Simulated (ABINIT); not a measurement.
# TaS2 (P-3m1) in ABINIT: settings compared

One crystal, TaS2, is run at these levels: PBE, PBEsol; tasks: optical spectrum, phonons at a zone-boundary q, elastic constants, positron lifetime.

All numbers are computed with ABINIT 10.8.3 (patched build); they aren't measurements. Logs are shortened: lines on timing, memory, paths and dates and some standing lists are left out, and cuts for length are marked. The log counts tension as positive stress, the text compression.

## 1. Starting point

It takes space group P-3m1 (No. 164, trigonal). The conventional cell has a = 3.350 Å, b = 3.350 Å, c = 5.860 Å, α = 90.00°, β = 90.00°, γ = 120.00°. Ta (site symmetry -3m) has 6 S at 2.43 Å as nearest neighbours. Around S (site symmetry 3m) lie 3 Ta at 2.43 Å.

## 2. Optical spectrum, PBE

File run.abi:

```
# Datasets
ndtset 3

# Pseudopotentials
pp_dirpath "./"
pseudos "Ta.upf, S.upf"

# Structure
acell 3.35 3.35 5.86 Angstrom
rprim
     1.0000000000     0.0000000000     0.0000000000
    -0.5000000000     0.8660254038     0.0000000000
     0.0000000000     0.0000000000     1.0000000000
ntypat 2
znucl 73 16
natom 3
typat 1 2 2
xred
            0.0            0.0            0.0
            2/3            1/3            3/4
            1/3            2/3            1/4

# Plane-wave basis
ecut 680.284656 eV

# k points
ngkpt 10 10 6
nshiftk 1
shiftk 0.0 0.0 0.5
istwfk *1

# Exchange and correlation
ixc 11

# Bands and occupations
occopt 3
tsmear 0.05 eV

# SCF cycle
nstep 80

# Output
iomode 3
prteig 0
prtebands 0

# Dataset 1: ground state
nband1 17
tolvrs1 1.0e-12
prtden1 1
prtwf1 0
kptopt1 1

# Dataset 2: empty bands at fixed density
iscf2 -3
getden2 1
nband2 24
nbdbuf2 4
tolwfr2 1.0e-12
nstep2 120
prtden2 0
kptopt2 1

# Dataset 3: wave functions and velocity matrix elements in the full zone
optdriver3 8
wfk_task3 "wfk_optics_fullbz"
getwfk3 2
nband3 20
kptopt3 1
prtevk3 1
inclvkb3 2
```

File optic.abi:

```
&FILES
 ddkfile_1 = 'runo_DS3_1_EVK.nc',
 ddkfile_2 = 'runo_DS3_2_EVK.nc',
 ddkfile_3 = 'runo_DS3_3_EVK.nc',
 wfkfile = 'runo_DS3_WFK.nc'
/
&PARAMETERS
 broadening = 0.003675,
 domega = 0.002,
 maxomega = 0.8,
 scissor = 0.000000,
 tolerance = 0.002
/
&COMPUTATIONS
 num_lin_comp = 2,
 lin_comp = 11,33,
 num_nonlin_comp = 0
/
```

Potentials or basis: PseudoDojo NC SR PBE v0.4.1 standard.

Launch:

```
$ abinit run.abi > log 2>&1
$ optic optic.abi > optic.log 2>&1
```

run.abo:

```text
.Version 10.8.3 of ABINIT
 DATASET    1 : space group P-3 m 1 (#164); Bravais hP (primitive hexag.)
================================================================================
 Values of the parameters that define the memory need for DATASET  1.
     intxc =       0    ionmov =       0      iscf =       7    lmnmax =       8
     lnmax =       8     mgfft =      50  mpssoang =       4    mqgrid =    3001
     natom =       3  nloc_mem =       1    nspden =       1   nspinor =       1
    nsppol =       1      nsym =      12    n1xccc =    2501    ntypat =       2
    occopt =       3   xclevel =       2
       mpw =        2317          nfft =       45000          nkpt =          66
================================================================================
================================================================================
[... 13 lines left out ...]
 DATASET    3 : space group P-3 m 1 (#164); Bravais hP (primitive hexag.)
================================================================================
 Values of the parameters that define the memory need for DATASET  3.
     intxc =       0    ionmov =       0      iscf =       7    lmnmax =       8
     lnmax =       8     mgfft =      50  mpssoang =       4    mqgrid =    3001
     natom =       3  nloc_mem =       1    nspden =       1   nspinor =       1
    nsppol =       1      nsym =      12    n1xccc =    2501    ntypat =       2
    occopt =       3   xclevel =       2
       mpw =        2317          nfft =       45000          nkpt =          66
================================================================================
================================================================================

--------------------------------------------------------------------------------
------------- Echo of variables that govern the present computation ------------
--------------------------------------------------------------------------------
 -outvars: echo values of preprocessed input variables --------
            acell      6.3305825218E+00  6.3305825218E+00  1.1073795098E+01 Bohr
              amu      1.80947900E+02  3.20660000E+01
             ecut      2.50000000E+01 Hartree
           getden1          0
           getden2          1
           getden3          0
           getwfk1          0
           getwfk2          0
           getwfk3          2
             iscf1          7
             iscf2         -3
             iscf3          7
              ixc          11
           jdtset        1    2    3
                       outvar_i_n : Printing only first  50 k-points.
         kptrlatt       10    0    0      0   10    0      0    0    6
          kptrlen      6.33058252E+01
            natom           3
            nband1         17
            nband2         24
            nband3         20
           nbdbuf1          0
           nbdbuf2          4
           nbdbuf3          0
           ndtset           3
            ngfft          30      30      50
             nkpt          66
            nstep1         80
            nstep2        120
            nstep3         80
             nsym          12
           ntypat           2
                       prtocc : prtvol=0, do not print more k-points.
                       prtocc : prtvol=0, do not print more k-points.
                       prtocc : prtvol=0, do not print more k-points.
           occopt           3
        optdriver1          0
        optdriver2          0
        optdriver3          8
           prtden1          1
           prtden2          0
           prtden3          1
        prtebands           0
           prteig           0
           prtevk1          0
           prtevk2          0
           prtevk3          1
            prtwf1          0
            prtwf2          1
            prtwf3          1
            rprim      1.0000000000E+00  0.0000000000E+00  0.0000000000E+00
                      -5.0000000000E-01  8.6602540380E-01  0.0000000000E+00
                       0.0000000000E+00  0.0000000000E+00  1.0000000000E+00
           shiftk      0.00000000E+00  0.00000000E+00  5.00000000E-01
          spgroup         164
           tolvrs1     1.00000000E-12
           tolvrs2     0.00000000E+00
           tolvrs3     0.00000000E+00
           tolwfr1     0.00000000E+00
           tolwfr2     1.00000000E-12
           tolwfr3     0.00000000E+00
           tsmear      1.83746611E-03 Hartree
            typat      1  2  2
         wfk_task1          0
         wfk_task2          0
         wfk_task3          7
                       outvars : Printing only first  50 k-points.
           xangst      0.0000000000E+00  0.0000000000E+00  0.0000000000E+00
                       1.6750000000E+00  9.6706170091E-01  4.3950000000E+00
                      -3.2693021784E-17  1.9341234018E+00  1.4650000000E+00
            xcart      0.0000000000E+00  0.0000000000E+00  0.0000000000E+00
[... 211 lines left out ...]
 Unit cell volume ucvol=  3.8433901E+02 bohr^3
 Angles (23,13,12)=  9.00000000E+01  9.00000000E+01  1.20000000E+02 degrees

 getcut: wavevector=  0.0000  0.0000  0.0000  ngfft=  30  30  50
         ecut(hartree)=     25.000   => boxcut(ratio)=   2.00603
--------------------------------------------------------------------------------

================================================================================

--- !BeginCycle
iteration_state: {dtset: 2, }
solver: {iscf: -3, nstep: 120, nline: 4, wfoptalg: 0, }
tolerances: {tolwfr: 1.00E-12, }
...

     iter   Etot(hartree)      deltaE(h)  residm     vres2
 Non-SCF case, kpt    1 (  0.00000  0.00000  0.08333), residuals and eigenvalues=
  3.96E-13  5.06E-13  5.48E-13  1.42E-13  2.71E-13  8.63E-13  2.58E-13  6.02E-13
  3.21E-13  2.54E-13  7.89E-13  6.08E-13  4.80E-13  1.84E-13  9.27E-13  6.88E-13
  6.39E-13  4.60E-13  9.04E-13  7.51E-13  2.39E-12  4.77E-10  4.06E-06  5.26E-05
 -2.2396E+00 -1.0075E+00 -1.0063E+00 -1.0063E+00 -2.6856E-01 -1.9378E-01
  3.3707E-02  1.3123E-01  1.3123E-01  2.3134E-01  2.5791E-01  2.5791E-01
  2.8939E-01  2.8939E-01  3.0351E-01  4.3928E-01  4.3928E-01  4.7765E-01
  4.9667E-01  6.1541E-01  6.1541E-01  7.0207E-01  7.5367E-01  7.8168E-01
 prteigrs : prtvol=0 or 1, do not print more k-points.

--- !ResultsGS
iteration_state: {dtset: 2, }
comment   : Summary of ground state results
lattice_vectors:
- [  6.3305825,   0.0000000,   0.0000000, ]
- [ -3.1652913,   5.4824453,   0.0000000, ]
- [  0.0000000,   0.0000000,  11.0737951, ]
lattice_lengths: [   6.33058,    6.33058,   11.07380, ]
lattice_angles: [ 90.000,  90.000, 120.000, ] # degrees, (23, 13, 12)
lattice_volume:   3.8433901E+02
convergence: {deltae:  0.000E+00, res2:  0.000E+00, residm:  9.996E-13, diffor:  0.000E+00, }
etotal    :  -8.72865383E+01
entropy   :   0.00000000E+00
fermie    :   2.88492278E-01
cartesian_stress_tensor: null
pressure_GPa: null
xred      :
- [  0.0000E+00,   0.0000E+00,   0.0000E+00, Ta]
- [  6.6667E-01,   3.3333E-01,   7.5000E-01,  S]
- [  3.3333E-01,   6.6667E-01,   2.5000E-01,  S]
cartesian_forces: null
force_length_stats: {min: null, max: null, mean: null, }
...

 Integrated electronic density in atomic spheres:
 ------------------------------------------------
 Atom  Sphere_radius  Integrated_density
    1        2.00000          9.19009257
    2        2.00000          3.99136166
    3        2.00000          3.99136166
================================================================================

 ----iterations are completed or convergence reached----

 Mean square residual over all n,k,spin=   55.303E-14; max=  99.962E-14
 reduced coordinates (array xred) for    3 atoms
       0.000000000000      0.000000000000      0.000000000000
       0.666666666667      0.333333333333      0.750000000000
       0.333333333333      0.666666666667      0.250000000000

 cartesian coordinates (angstrom) at end:
    1      0.00000000000000     0.00000000000000     0.00000000000000
    2      1.67500000000000     0.96706170091000     4.39500000000000
    3     -0.00000000000000     1.93412340182000     1.46500000000000
 length scales=  6.330582521791  6.330582521791 11.073795097820 bohr
              =  3.350000000000  3.350000000000  5.860000000000 angstroms
 Eigenvalues (hartree) for nkpt=  66  k points:
 kpt#   1, nband= 24, wtk=  0.00333, kpt=  0.0000  0.0000  0.0833 (reduced coord)
  -2.23959   -1.00752   -1.00630   -1.00630   -0.26856   -0.19378    0.03371    0.13123
   0.13123    0.23134    0.25791    0.25791    0.28939    0.28939    0.30351    0.43928
   0.43928    0.47765    0.49667    0.61541    0.61541    0.70207    0.75367    0.78168
      occupation numbers for kpt#   1
   2.00000    2.00000    2.00000    2.00000    2.00000    2.00000    2.00000    2.00000
   2.00000    2.00000    2.00000    2.00000    0.76016    0.76016    0.00057    0.00000
   0.00000    0.00000    0.00000    0.00000    0.00000    0.00000    0.00000    0.00000
 prteigrs : prtvol=0 or 1, do not print more k-points.

--- !EnergyTerms
iteration_state     : {dtset: 2, }
comment             : Components of total free energy in Hartree
kinetic             :  2.49814972693998E+01
hartree             :  2.01984829290469E+01
xc                  : -2.12183455017728E+01
Ewald energy        : -5.53521930584921E+01
psp_core            :  2.58382422845808E+00
local_psp           : -6.61742884701705E+01
non_local_psp       :  7.69491891596409E+00
internal            : -8.72861036875665E+01
'-kT*entropy'       : -4.34902976652443E-04
total_energy        : -8.72865385905432E+01
...

--- !EnergyTermsDC
iteration_state     : {dtset: 2, }
comment             : '"Double-counting" decomposition of free energy'
band_energy         : -9.45694231840917E+00
Ewald energy        : -5.53521930584921E+01
psp_core            :  2.58382422845808E+00
xc_dc               : -2.50607922892385E+01
internal            : -8.72861034376816E+01
'-kT*entropy'       : -4.34902976652443E-04
total_energy_dc     : -8.72865383406583E+01
...

================================================================================
== DATASET  3 ==================================================================

--- !DatasetInfo
iteration_state: {dtset: 3, }
dimensions: {natom: 3, nkpt: 66, mband: 20, nsppol: 1, nspinor: 1, nspden: 1, mpw: 2317, }
cutoff_energies: {ecut:  25.0, pawecutdg:  -1.0, }
electrons: {nelect:   2.50000000E+01, charge:   0.00000000E+00, occopt:   3.00000000E+00, tsmear:   1.83746611E-03, }
meta: {optdriver: 8, wfk_task: 7, }
...

 mkfilename : getwfk/=0, take file _WFK from output of DATASET   2.

 Exchange-correlation functional for the present dataset will be:
  GGA: Perdew-Burke-Ernzerhof functional - ixc=11
  J.P.Perdew, K.Burke, M.Ernzerhof, PRL 77, 3865 (1996)

--------------------------------------------------------------------------------

 Computation of velocity matrix elements (DDK)

 Parameters extracted from the Abinit header:
    ecut:     25.0
    nkpt:    600
    mband:   24
    nsppol:  1
    nspinor: 1
    useylm:  0
    inclvkb: 2
    bmin: 1, bmax: 24
    Computing diagonal and off-diagonal matrix elements
    Between band index bmin: 1, bmax: 24

== END DATASET(S) ==============================================================
================================================================================

 -outvars: echo values of variables after computation  --------
            acell      6.3305825218E+00  6.3305825218E+00  1.1073795098E+01 Bohr
           etotal1    -8.7286538341E+01
           etotal2    -8.7286538341E+01
           etotal3     0.0000000000E+00
            fcart1     5.6711900027E-29  3.2742630746E-29 -0.0000000000E+00
                       5.6711900027E-29 -1.6371315373E-28 -2.3539894934E-02
                      -1.1342380005E-28  1.3097052298E-28  2.3539894934E-02
            fcart3     0.0000000000E+00  0.0000000000E+00  0.0000000000E+00
                       0.0000000000E+00  0.0000000000E+00  0.0000000000E+00
                       0.0000000000E+00  0.0000000000E+00  0.0000000000E+00
            rprim      1.0000000000E+00  0.0000000000E+00  0.0000000000E+00
                      -5.0000000000E-01  8.6602540380E-01  0.0000000000E+00
                       0.0000000000E+00  0.0000000000E+00  1.0000000000E+00
           strten1    -2.4792389981E-04 -2.4792390004E-04 -4.1236513641E-04
                       0.0000000000E+00  0.0000000000E+00  0.0000000000E+00
           strten3     0.0000000000E+00  0.0000000000E+00  0.0000000000E+00
                       0.0000000000E+00  0.0000000000E+00  0.0000000000E+00
           xangst      0.0000000000E+00  0.0000000000E+00  0.0000000000E+00
                       1.6750000000E+00  9.6706170091E-01  4.3950000000E+00
                      -3.2693021784E-17  1.9341234018E+00  1.4650000000E+00
             xred      0.0000000000E+00  0.0000000000E+00  0.0000000000E+00
                       6.6666666667E-01  3.3333333333E-01  7.5000000000E-01
                       3.3333333333E-01  6.6666666667E-01  2.5000000000E-01
 Calculation completed.
```

Run time: 3.2 min. Hardware: 1 thread of Arm Neoverse V2, shared host; peak memory 0.61 GiB.

What came out:

| Quantity | Value |
| --- | --- |
| Free energy | -2375.1877 eV |
| Largest force | 1.210 eV/Å |

Forces on the atoms (eV/Å):
```
Ta   0.000  0.000  0.000
S    0.000  0.000 -1.210
S    0.000  0.000  1.210
```

Dielectric function (mean over the directions given):
| energy (eV) | real part | imaginary part |
| --- | --- | --- |
| 0.33 | 17.95 | 3.27 |
| 0.98 | 8.95 | 10.13 |
| 1.63 | 4.50 | 13.85 |
| 2.29 | 5.45 | 4.14 |
| 2.94 | 6.89 | 4.96 |
| 3.70 | 7.04 | 2.90 |
| 4.35 | 8.57 | 5.50 |
| 5.01 | 8.31 | 7.21 |
| 5.66 | 5.97 | 8.94 |
| 6.31 | 4.77 | 9.19 |
| 7.08 | -0.98 | 10.37 |
| 7.73 | -0.65 | 6.55 |
| 8.38 | 0.05 | 5.14 |
| 9.03 | -0.68 | 6.53 |
| 9.69 | -1.87 | 5.00 |
| 10.45 | -1.90 | 4.04 |
| 11.10 | -1.47 | 3.44 |
| 11.76 | -1.92 | 2.33 |
| 12.41 | -1.44 | 2.24 |
| 13.06 | -0.94 | 2.13 |
| 13.82 | -1.05 | 2.10 |
| 14.48 | -1.51 | 1.76 |
| 15.13 | -1.55 | 1.38 |
| 15.78 | -1.57 | 0.89 |
| 16.44 | -1.21 | 0.57 |
| 17.20 | -0.94 | 0.26 |
| 17.85 | -0.62 | 0.14 |
| 18.50 | -0.42 | 0.07 |
| 19.16 | -0.25 | 0.05 |
| 19.92 | -0.09 | 0.04 |

Caveat: the cutoff is too short for stress, so the log's stress isn't used; the intraband (Drude) term is left out; spectra need much finer meshes, so this one isn't converged; independent-particle spectra lack excitons; this functional lacks dispersion, which binds the layers, so the pressure and a relaxed spacing across them are unreliable; forces of over 1 eV/Å show positions far from the minimum, so gaps and moduli don't describe the material at rest. Spin-orbit coupling is left out, which matters for the levels of Ta.

(Part 1 of 3 ends here.)
